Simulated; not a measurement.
**Telling polymorphs of Na4Al3Si3ClO12 apart by Al-27**

All values are calculated (DFT, PBE, plane waves and PAW, scalar-relativistic, 420 eV cutoff), not measured. Q(Al-27) = 146.6 mb, I = 5/2. The cells come from the Materials Project (computed, not necessarily observed phases), with the atoms as given. Calculated pressures reach 4 GPa in size and forces 0.3 eV/Å in them. Spin–orbit coupling is left out.

(1) Rank the structures by their largest Al-27 |C_Q|, smallest first.
A.
Na4Al3Si3ClO12
Space group C2 (No. 5); a = 12.7106, b = 8.9889, c = 8.9635 Å, β = 134.80°.

```csv
site,Wyckoff,site symmetry,x,y,z
Na1,4c,1,0.3241,0.6789,0.0066
Na2,4c,1,0.1818,0.8204,0.3549
Al5,2b,2,0.5000,0.7519,0.5000
Al6,4c,1,0.2515,0.0007,0.7559
Si8,4c,1,0.4953,0.9991,0.7440
Si9,2b,2,0.5000,0.2464,0.5000
Cl,2a,2,0.5000,0.5008,0.0000
O12,4c,1,0.3502,0.6508,0.2843
O13,4c,1,0.3639,0.9400,0.0185
O14,4c,1,0.5553,0.1403,0.6968
O15,4c,1,0.6428,0.3439,0.5901
O16,4c,1,0.6403,0.0619,0.2894
O17,4c,1,0.4317,0.8644,0.5787
```
B.
Na4Al3Si3ClO12
Space group P-43n (No. 218); a = 8.8666 Å.

| site | Wyckoff | site symmetry | x | y | z |
| --- | --- | --- | --- | --- | --- |
| Na | 8e | .3. | 0.3220 | 0.3220 | 0.6780 |
| Al | 6d | -4.. | 0.5000 | 0.7500 | 0.0000 |
| Si | 6c | -4.. | 0.5000 | 0.0000 | 0.2500 |
| Cl | 2a | 23. | 0.5000 | 0.5000 | 0.5000 |
| O | 24i | 1 | 0.3612 | 0.0640 | 0.6490 |

Answers

(1) B (1.20 MHz), A (5.90 MHz).

Of two timed runs behind this (inputs of 23 to 46 atoms), the shorter needed 1.8 min of wall time and the longer 2.1 min, on one thread of Arm Neoverse V1. Launch command: `dft run input.yaml --threads 1 --pin off --max-ram 2560MiB --backend cpu --events-out ev --progress --plain --runs-dir out`. The hosts were shared, so the times are rough. The program was a development build.
